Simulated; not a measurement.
The system is SnO2.

```xyz
3
Lattice="1.6171 0.9336 4.8006 -1.6171 0.9336 4.8006 0.0000 -1.8673 4.8006" Properties=species:S:1:pos:R:3 pbc="T T T"
Sn    0.0000    0.0000    7.2009
O     0.0000    0.0000   10.9861
O     0.0000    0.0000    3.4157
```

Measurements of this composition are mostly on another form, of space group No. 136.

Base run:

* Program: an electronic-structure code
* Functional: PBE
* Potentials or basis: all-electron LAPW, scalar-relativistic
* Cutoff: 353 eV (chosen from the basis error)
* Basis error allowed: 0.002 eV/atom
* k mesh: 10 × 10 × 10
* Occupations: fermi-dirac, width 0.05 eV
* Spin: no spin polarisation

Its results: band gap on the k mesh 1.94 eV, indirect (least direct gap 2.05 eV); pressure -0.6 GPa; largest force 0.137 eV/Å.

The run is repeated on the same cell with these changes: functional from PBE to r2SCAN. What comes out?

Band gap on the k mesh 2.44 eV, indirect (least direct gap 2.55 eV); pressure -7.2 GPa; largest force 0.632 eV/Å.

r2SCAN gives the wider gap, since meta-GGAs in the generalised Kohn-Sham scheme recover part of the derivative discontinuity.

Caveats: spin-orbit coupling is left out, which moves the levels of the heavy elements.

A k mesh can miss the band edges.

Wall times with 3 atoms in the input: PBE band structure, 28 s; r2SCAN band structure, 38 s. They ran on 2 threads of Intel Xeon at 2.7 GHz. Launch command: `dft run input.yaml --threads 2 --pin off --max-ram 6144MiB --backend cpu --events-out ev --progress --plain --runs-dir out`. This isn't a like-for-like benchmark. The hosts were shared with other jobs. The program was a development build.
